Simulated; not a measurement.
LDA, PBE, PBEsol and r²SCAN on LaSe

```yaml
crystal:
  lattice:
    - [0.00000, 3.02400, 3.02400]
    - [3.02400, 0.00000, 3.02400]
    - [3.02400, 3.02400, 0.00000]
  atoms:
    - { symbol: La, position: [0.00000, 0.00000, 0.00000] }
    - { symbol: Se, position: [0.50000, 0.50000, 0.50000] }
```

Atom numbers follow the list: La1, Se2.

The cell is COD entry 1537354, as deposited and not checked against the literature; nothing was relaxed.

No spin–orbit coupling, which matters for the heavy atoms here.

One fixed cell is solved with several functionals by full-potential LAPW, scalar-relativistically. A positive pressure means that the functional wants a larger cell.

Sampling and basis: a Γ-centred 7×7×7 k mesh, Fermi–Dirac smearing of 0.02 eV, basis error target 0.25 meV/atom, no spin polarisation.

Problem. Order the settings by the pressure that they give at this fixed cell, lowest first.
A. PBE
B. PBEsol
C. r²SCAN
D. LDA

Solution. D (-2.64 GPa), B (-0.99 GPa), A (2.17 GPa), C (2.31 GPa).

```json
{"setting": "PBE", "P (GPa)": "2.17", "lowest level at Γ above −25 eV, from the valence-band top or, without a gap, the Fermi level (eV)": "-16.92"}
{"setting": "LDA", "P (GPa)": "-2.64", "lowest level at Γ above −25 eV, from the valence-band top or, without a gap, the Fermi level (eV)": "-16.83"}
{"setting": "PBEsol", "P (GPa)": "-0.99", "lowest level at Γ above −25 eV, from the valence-band top or, without a gap, the Fermi level (eV)": "-16.84"}
{"setting": "r²SCAN", "P (GPa)": "2.31", "lowest level at Γ above −25 eV, from the valence-band top or, without a gap, the Fermi level (eV)": "-17.85"}
```

Cost: 4 timed runs behind this (inputs of 2 atoms) took 12 to 47 s of wall time each, on one thread (processor not recorded). Launch command of the longest: `dft run input.yaml --threads 1 --pin off --max-ram 2048MiB --backend cpu --events-out ev --progress --plain --runs-dir out`. The program was a development build.
